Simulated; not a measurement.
Below is a relaxed structure of BW₂. The cell was found from a structure generator's guess, not taken from experiment.

The calculation used DFT PBE, scalar-relativistic, plane waves, PAW. Cutoff 420 eV, Γ-centred mesh, Gaussian smearing, no spin polarisation.

```yaml
crystal:
  lattice:
    - [5.75817, 0.00000, 0.00000]
    - [-2.87909, 4.98672, 0.00000]
    - [0.00000, 0.00000, 2.97908]
  atoms:
    - { symbol: B, position: [0.33333, 0.66667, 0.00000] }
    - { symbol: B, position: [0.66667, 0.33333, 0.00000] }
    - { symbol: W, position: [0.50000, 0.00000, 0.50000] }
    - { symbol: W, position: [0.00000, 0.50000, 0.50000] }
    - { symbol: W, position: [0.50000, 0.50000, 0.50000] }
    - { symbol: W, position: [0.00000, 0.00000, 0.50000] }
```

The zero of energy is the elements' standard structures at the same level; no fitted shifts are applied.

(1) What space group does it have?

(2) What is its formation energy per atom?

(3) Is it a metal?

## Answers

(1) P6/mmm (No. 191). Conventional cell: a = 5.758 Å, c = 2.979 Å. Around B lie 6 W at 2.23 Å; around W on a site of symmetry mmm lie 4 B at 2.23 Å and 8 W at 2.88–2.98 Å; W on a site of symmetry 6/mmm has 8 W at 2.88–2.98 Å.

(2) +0.64 eV/atom. It can't be a ground state, since the elements alone are lower.

(3) Yes, bands cross the Fermi level on the 12×12×12 mesh.

The last run used a 12×12×12 mesh for its 6-atom cell and Gaussian smearing of 0.10 eV. Spin–orbit coupling, which can matter for W, is left out. Symmetry constrained the relaxation, so the result can be a saddle point. Another cell of BW2 relaxed alike, in I4/mcm (a cell as deposited in COD), lies 0.91 eV/atom lower, so this cell isn't the stable form at this level.

Wall-clock times with 6 atoms in the input, where recorded: PBE single point, 24 s; PBE cell relaxation (4 runs), 71 s to 6.9 min each. They ran on one thread of Intel Xeon at 2.5 GHz (Skylake/Cascade Lake). Launch command: `dft run input.yaml --threads 1 --pin off --max-ram 2560MiB --backend cpu --events-out ev --progress --plain --runs-dir out`. This isn't a like-for-like benchmark. The hosts were shared, and the program was a development build.
